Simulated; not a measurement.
# SnS (Pnma): a series of runs

Aim: see how the results for SnS move with the level of theory and the settings. Levels: r2SCAN, BLYP, PBE. Tasks: band structure.

Everything below comes from runs of the program. Logs are shortened: lines on timing, memory, paths and dates and some standing lists are left out, and cuts for length are marked.

**Measured values to compare with.**

“Linear dichroism of the optical properties of SnS and SnSe van der Waals crystals”, 2024, arxiv:2409.17412 reports, for a bulk crystal of SnS: band gap 1.09 eV (indirect) at 300 K; band gap 1.16 eV (indirect) at 20 K.

The results are compared with them further down.

## 1. Starting point

The structure is orthorhombic, space group Pnma (No. 62). The conventional cell has a = 11.200 Å, b = 3.987 Å, c = 4.334 Å, α = 90.00°, β = 90.00°, γ = 90.00°. Sn (site symmetry m) is surrounded by 3 S at 2.63 to 2.67 Å. S (site symmetry m) has 3 Sn at 2.63 to 2.67 Å as nearest neighbours.

## 2. Band structure, r2SCAN

Contents of input.yaml:

```yaml
crystal:
  lattice:
    - [11.2, 0.0, 0.0]
    - [0.0, 3.987, 0.0]
    - [0.0, 0.0, 4.334]
  atoms:
    - { symbol: Sn, position: [0.8806, 0.75, 0.8802] }
    - { symbol: Sn, position: [0.6194, 0.25, 0.3802] }
    - { symbol: Sn, position: [0.3806, 0.75, 0.6198] }
    - { symbol: Sn, position: [0.1194, 0.25, 0.1198] }
    - { symbol: S, position: [0.1492, 0.75, 0.5207] }
    - { symbol: S, position: [0.3508, 0.25, 0.0207] }
    - { symbol: S, position: [0.6492, 0.75, 0.9793] }
    - { symbol: S, position: [0.8508, 0.25, 0.4793] }
hamiltonian:
  xc: r2scan
  pseudopotentials: { kind: paw }
kpoints:
  mp_grid: { grid: [3, 7, 6] }
  band_path:
    path:
      - [[0.0, 0.0, 0.0], [0.0, 0.5, 0.0], [0.0, 0.5, 0.5], [0.0, 0.0, 0.5], [0.0, 0.0, 0.0], [0.5, 0.0, 0.0], [0.5, 0.5, 0.0], [0.5, 0.5, 0.5], [0.5, 0.0, 0.5], [0.5, 0.0, 0.0]]
      - [[0.0, 0.0, 0.5], [0.5, 0.0, 0.5]]
      - [[0.5, 0.5, 0.0], [0.0, 0.5, 0.0]]
      - [[0.0, 0.5, 0.5], [0.5, 0.5, 0.5]]
    npoints: 10
scf:
  occupations: { method: fermi_dirac, width: 0.05 }
  n_extra_bands: 20
output:
  forces: true
  stress: true
  eigenvalues: true
  fatbands: true
```

Potentials or basis: built-in PAW.

On the command line:

```sh
$ dft run input.yaml --threads 4 --pin off --max-ram 11264MiB --backend cpu --events-out ev --progress --plain --runs-dir out
```

The program printed:

```text
Warning: RAYON_NUM_THREADS=4 ignored (pool sized by the plan → 4); use --threads N
scf.n_extra_bands = 20 over 40 filled bands (N_el = 80.0): the run solves 60 bands
Engine: dft, x86_64-unknown-linux-gnu
Pseudopotentials: kind: paw
Pseudopotential: Sn, paw, valence charge 14, recommended cutoff 500 eV (meta_gga), Sn.paw
Pseudopotential: S, paw, valence charge 6, recommended cutoff 500 eV (meta_gga), S.paw
Functional definition: r2SCAN
  parameter k0 = 0.174
  parameter k1 = 0.065
  parameter a1 = 4.9479
  exchange = r2scan_x(k0 = k0, k1 = k1, a1 = a1)
  correlation = r2scan_c
Crystal: 8 atoms, lattice volume = 193.532 Å³
Basis set: ecut = 500 eV, 4921 PW (Γ), exchange–correlation on 360×120×128 points (64 copies of the dense FFT grid, shifted against one another)
Bands: 60, of which v1, the nominal top of the filled ones, is band 40 counted from 1 (39 counted from 0)
Symmetry: 8 space group operations
Space group: Pnma (ITA 62), of the structure as read, at distance tolerance 5.8e-5 Å
k-points: 32 of 126
Non-local potential: Sn, projectors of the file, l = 0: 2, l = 1: 2, l = 2: 2, l = 3: 2
Non-local potential: S, projectors of the file, l = 0: 2, l = 1: 2, l = 2: 2
PAW form: soft (Blöchl's): semilocal exchange-correlation on the pseudo side does not see the compensation charge
PAW frozen core: Sn, regenerated for the run's functional (the file was generated under x = pbe(κ = 0.804, μ = 0.2195149727645171), c = pbe(β = 0.06672455060314922))
PAW frozen core: S, regenerated for the run's functional (the file was generated under x = pbe(κ = 0.804, μ = 0.2195149727645171), c = pbe(β = 0.06672455060314922))
PAW one-centre angular grid: Sn, 590 points (default); XC on 249 of its mesh's 2787 points in the sphere
PAW one-centre angular grid: S, 302 points (default); XC on 160 Gauss nodes
Initial density: superposition of atomic densities (neutral atoms: chi_scale 0, normalization atom), corrected by the library's trained network
Initial wavefunctions: pseudopotential atomic-orbital guess
Functional: x = r2scan, c = r2scan; τ floored in thin density (d = 2e-4 eV/Å³)
SCF iter   1: F=—  HF=-27781.608063 eV  |F-HF|=—  |Δ(HF+E_count)|=         —  Δρ=5.76e-3  dr2=5.46e-2  dr2_τ=1.83e-2  ethr=1.77e-3  ⟨swp⟩=6.6  Hψ=8657  notcnv=0  defer=210
preconditioner: auto → Resta (q_TF=auto, 2.355 Å⁻¹)  ε∞=2.5  [insulator: Δε(μ)=1.081 eV  Ē_g=19.619 eV  σ=0.050 eV  W_gap=1.00  n_scr=48 (ndim 8)  ℏωp=23.9 eV  f_vac=0.000  D(μ)=0.00/eV (n_scr^D=0)  ε∞_Penn≈2.5]
SCF iter   2: F=—  HF=-27781.669299 eV  |F-HF|=—  |Δ(HF+E_count)|=   6.12e-2  Δρ=2.80e-3  dr2=1.19e-2  dr2_τ=5.32e-4  ethr=6.82e-5  ⟨swp⟩=2.0  Hψ=3597  notcnv=0  defer=382
SCF iter   3: F=—  HF=-27781.670503 eV  |F-HF|=—  |Δ(HF+E_count)|=   1.20e-3  Δρ=1.25e-3  dr2=2.00e-3  dr2_τ=6.32e-5  ethr=1.49e-5  ⟨swp⟩=2.4  Hψ=2089  notcnv=0  defer=382
SCF iter   4: F=—  HF=-27781.671063 eV  |F-HF|=—  |Δ(HF+E_count)|=   5.60e-4  Δρ=1.27e-4  dr2=2.81e-5  dr2_τ=2.63e-6  ethr=2.51e-6  ⟨swp⟩=2.4  Hψ=2383  notcnv=0  defer=382
SCF iter   5: F=—  HF=-27781.671145 eV  |F-HF|=—  |Δ(HF+E_count)|=   8.18e-5  Δρ=3.95e-5  dr2=2.49e-6  dr2_τ=1.75e-7  ethr=3.51e-8  ⟨swp⟩=2.0  Hψ=2818  notcnv=0  defer=382
SCF iter   6: F=—  HF=-27781.671146 eV  |F-HF|=—  |Δ(HF+E_count)|=   1.62e-6  Δρ=9.07e-6  dr2=2.18e-7  dr2_τ=8.83e-9  ethr=3.12e-9  ⟨swp⟩=2.0  Hψ=2818  notcnv=0  defer=382
SCF iter   7: F=-27781.671147 eV  HF=-27781.671147 eV  |F-HF|=6.62e-9  |Δ(HF+E_count)|=   1.35e-7  Δρ=2.84e-6  dr2=2.35e-8  dr2_τ=1.11e-9  ethr=1.25e-10  ⟨swp⟩=14.2  Hψ=10788  notcnv=0
SCF 1 converged in 7 iterations: F = -27781.671147 eV  dr2 = 2.35e-8
NSCF: frozen V_eff on 124 k-points
SCF converged after 7 iterations
Free energy (F): -27781.671147 eV
Harris-Foulkes:  -27781.671147 eV  (|F-HF|=6.62e-9)
Internal energy: -27781.671146 eV  (E = F + TS)
E sigma→0 (E₀):  -27781.671146 eV
Entropy (-TS):   -0.000001 eV (-0.000 meV/atom)
Fermi energy:    8.772724 eV
--- Per-component energies (eV) ---
  E_band       = -453.100874
  E_kinetic    = 1167.544495
  E_local      = -4298.869053  (includes V_loc(G=0)·N_el)
  E_nonlocal   = -19.192108
  E_hartree    = 2454.392921
  E_xc         = -1869.190730
  E_vxc        = -798.095617  (∫ρ·V_xc dr)
  E_paw        = -19063.388233  (= ΣΔE_a)
  E_vpaw       = -1456.854644  (= ΣTr[D̂ρ^β])
  E_aug_tail   = 0.000002  (compensation charges beyond the density's cutoff)
  E_vtau       = 43.577899  (kinetic-family band-sum trace: ∫τ·v_τ [+ j·A + Jᵃ·Aᵃ] dr)
  E_ewald      = -6155.470652
  E_core_change = 2.502212  (= ΣΔE_core)
  E_smearing   = -0.000001  (= −TS)
  E_closure    = 0.000000  (closes the sum)
  Σ components = -27781.671147   (vs F -27781.671147, Δ=0.00e0)
--- Forces (eV/Å), atoms counted from 1 ---
  atom   1  Sn    -0.03587701     0.00000000    -0.06888298
  atom   2  Sn     0.03587701     0.00000000    -0.06888298
  atom   3  Sn    -0.03587701     0.00000000     0.06888298
  atom   4  Sn     0.03587701     0.00000000     0.06888298
  atom   5  S      0.03398944     0.00000000    -0.09117569
  atom   6  S     -0.03398944     0.00000000    -0.09117569
  atom   7  S      0.03398944     0.00000000     0.09117569
  atom   8  S     -0.03398944     0.00000000     0.09117569
  max |Σ_I F_I| component: 1.39e-17 eV/Å
--- Stress (GPa, compression-positive) ---
        1.171342       0.000000       0.000000
        0.000000       0.855975       0.000000
        0.000000       0.000000       1.232436
  P = ⅓ Tr σ = 1.0866 GPa (10.866 kbar)
--- Band table (eV; the first three rows and the last of 32) ---
  k-point 0: bands = ["-13.8796", "-13.8610", "-13.8548", "-13.8472", "-13.8434", "-13.8378", "-13.8370", "-13.8317", "-13.8264", "-13.8231", "-13.8201", "-13.8083", "-13.8045", "-13.8001", "-13.7722", "-13.7722", "-13.7604", "-13.7589", "-13.7547", "-13.7421", "-6.3524", "-6.0255", "-5.0484", "-4.5467", "0.7099", "1.8536", "2.4193", "3.3812", "3.4402", "4.3348", "4.4187", "4.5494", "4.8097", "4.8178", "5.5637", "5.8679", "6.0766", "6.9505", "7.2836", "7.6045", "9.3107", "11.3669", "11.4384", "11.5292", "11.8033", "12.1379", "12.6267", "13.4032", "13.5248", "13.8421", "14.1899", "14.8838", "14.9913", "15.1187", "15.5222", "15.8590", "15.8793", "16.9752", "17.1976", "17.2052"]
  k-point 1: bands = ["-13.8772", "-13.8598", "-13.8554", "-13.8472", "-13.8451", "-13.8404", "-13.8375", "-13.8326", "-13.8228", "-13.8193", "-13.8186", "-13.8089", "-13.8034", "-13.7999", "-13.7735", "-13.7701", "-13.7613", "-13.7606", "-13.7538", "-13.7430", "-6.2202", "-5.9028", "-5.0418", "-4.5919", "0.2944", "1.5691", "2.0295", "2.6676", "3.1446", "4.5765", "4.5873", "4.9675", "5.1064", "5.5455", "5.6453", "6.1083", "6.3130", "6.9674", "7.4991", "7.6086", "9.5024", "10.5546", "11.4778", "11.4894", "11.5089", "11.6628", "12.7155", "12.9056", "12.9177", "13.7492", "14.1194", "14.1728", "14.6423", "15.2680", "15.4557", "15.8101", "16.0253", "16.7442", "17.1378", "17.6132"]
  k-point 2: bands = ["-13.8710", "-13.8582", "-13.8566", "-13.8487", "-13.8480", "-13.8455", "-13.8384", "-13.8353", "-13.8169", "-13.8140", "-13.8107", "-13.8094", "-13.8031", "-13.7993", "-13.7730", "-13.7674", "-13.7651", "-13.7629", "-13.7515", "-13.7453", "-5.8633", "-5.5696", "-5.1166", "-4.7756", "-0.2066", "0.7729", "1.1905", "1.9555", "3.3905", "4.8422", "5.0354", "5.3603", "5.7505", "5.8490", "5.9349", "6.0864", "6.6764", "7.5869", "7.6422", "8.1218", "9.6553", "10.2277", "10.2705", "10.6033", "10.9928", "11.4246", "11.4832", "12.1130", "12.7697", "12.9221", "13.7186", "14.5255", "15.1206", "15.7607", "16.1338", "16.4938", "16.5739", "16.6540", "17.3787", "17.6746"]
  k-point 31: bands = ["-13.8768", "-13.8768", "-13.8713", "-13.8713", "-13.8347", "-13.8347", "-13.8291", "-13.8291", "-13.8161", "-13.8161", "-13.8106", "-13.8106", "-13.7888", "-13.7888", "-13.7806", "-13.7806", "-13.7533", "-13.7533", "-13.7469", "-13.7469", "-4.8427", "-4.8427", "-4.7680", "-4.7680", "0.9801", "0.9801", "1.3426", "1.3426", "3.0649", "3.0649", "3.5081", "3.5081", "4.0930", "4.0930", "4.5566", "4.5566", "6.0796", "6.0796", "6.5960", "6.5960", "10.9059", "10.9059", "11.4689", "11.4689", "12.9142", "12.9142", "13.0718", "13.0718", "14.8452", "14.8452", "15.0450", "15.0450", "15.2415", "15.2415", "16.2212", "16.2212", "18.1361", "18.1361", "18.8952", "18.8952"]
```

Wall time 43 s (4 threads of Intel Xeon at 2.70GHz, shared host); peak memory 1.4 GiB.

What came out:

```
Free energy             : -27781.6711 eV
Pressure                : 1.1 GPa
Largest force           : 0.097 eV/Å
Band gap on the k mesh  : 1.12 eV, indirect (least direct gap 1.28 eV)
Band gap along the path : 0.99 eV, indirect (least direct gap 1.21 eV)
```

Forces in eV/Å, atoms in the order of the input:
```
Sn  -0.036  0.000 -0.069
Sn   0.036  0.000 -0.069
Sn  -0.036  0.000  0.069
Sn   0.036  0.000  0.069
S    0.034  0.000 -0.091
S   -0.034  0.000 -0.091
S    0.034  0.000  0.091
S   -0.034  0.000  0.091
```

Levels at the corners of the path, in eV from the valence-band top:
```tsv
point	band 38	band 39	band 40	band 41	band 42	band 43
Γ	-1.33	-0.99	-0.67	1.03	3.09	3.16
X	-1.16	-1.10	-1.10	1.41	1.41	1.86
S	-2.64	-1.67	-1.67	2.96	2.96	3.15
Y	-1.10	-0.11	-0.11	1.65	1.65	2.16
Γ	-1.33	-0.99	-0.67	1.03	3.09	3.16
Z	-2.42	-0.78	-0.78	2.81	2.81	2.86
U	-1.24	-1.24	-1.24	1.81	1.81	1.81
R	-1.88	-1.88	-1.88	2.81	2.81	2.81
T	-0.94	-0.08	-0.08	1.60	1.60	2.11
Z	-2.42	-0.78	-0.78	2.81	2.81	2.86
Y	-1.10	-0.11	-0.11	1.65	1.65	2.16
T	-0.94	-0.08	-0.08	1.60	1.60	2.11
U	-1.24	-1.24	-1.24	1.81	1.81	1.81
X	-1.16	-1.10	-1.10	1.41	1.41	1.86
S	-2.64	-1.67	-1.67	2.96	2.96	3.15
R	-1.88	-1.88	-1.88	2.81	2.81	2.81
```

Caveat: the k mesh misses the band edges, so the gap on the mesh is wider than the one along the path; spin-orbit coupling is left out, which moves the levels of the heavy elements; the PAW data sets come from PBE, with cores solved anew for the run's functional, which leaves a small shift of forces and pressure.

(Part 1 of 2 ends here.)
